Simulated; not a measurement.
## How far is PAW off for GaP?

```
Ga P
1.0
    -0.08176    2.68437    2.68437
     2.68437   -0.08176    2.68437
     2.68437    2.68437   -0.08176
Ga P
1 1
Direct
  0.00000 0.00000 0.00000
  0.75000 0.75000 0.75000
```

Atom numbers follow the list: Ga1, P2.

Conventional cell: a = 3.912 Å, b = 3.912 Å, c = 9.157 Å, α = 90.00°, β = 90.00°, γ = 120.00°. Ga (atom 1) is surrounded by 4 P at 2.29 to 2.38 Å. Around P (atom 2) lie 4 Ga at 2.29 to 2.38 Å.

The cell is COD entry 9008846, as deposited and not checked against the literature; nothing was relaxed. The listed cell was then made from it by scaling, straining or moving an atom.

Levels of theory: DFT, PBE, PAW with the program's default frozen-core files, scalar-relativistic; DFT, PBE, all-electron PAW with datasets made for the crystal, scalar-relativistic; DFT, PBE, all-electron LAPW, scalar-relativistic.

For PAW: a Γ-centred 10×10×10 k mesh, Fermi–Dirac smearing of 0.05 eV, cutoff 420 eV, no spin polarisation. The crystal-made all-electron datasets (AE datasets) take a cutoff of 260 eV at this cell. LAPW targets a basis error of 0.5 meV/atom. The runs share mesh, smearing and spin set-up. Plane-wave (PAW) pressures include the program's estimate of the Pulay term.

Stress and pressure are positive in compression.

The change that made this cell: equal xy, yz and zx engineering shear strains of -3 %.

| quantity | PAW | AE datasets | LAPW |
| --- | --- | --- | --- |
| pressure (GPa) | 2.86 | 2.83 | 2.83 |
| stress yz (GPa) | 2.94 | 2.94 | 2.94 |
| stress xz (GPa) | 2.94 | 2.94 | 2.94 |
| stress xy (GPa) | 2.94 | 2.94 | 2.94 |
| force on Ga1, z (eV/Å) | 0.284 | 0.283 | 0.283 |
| force on P2, z (eV/Å) | -0.284 | -0.283 | -0.283 |
| band gap (eV) | 1.243 | 1.246 | 1.246 |
| field gradient Vzz at Ga1 (10²¹ V/m²) | -2.70 | -2.70 | – |
| field gradient Vzz at P2 (10²¹ V/m²) | -1.10 | -1.11 | – |

PAW's pressure differs from the LAPW value by +0.02 GPa.

Timing: 3 timed runs behind this (inputs of 2 atoms) took 4.8 to 34 s of wall time each, on one thread of Intel Xeon Platinum 8488C (Sapphire Rapids). Launch command: `dft run input.yaml --threads 1 --pin off --max-ram 3072MiB --backend cpu --events-out ev --progress --plain --runs-dir out`. The hosts were shared, and the program was a development build.
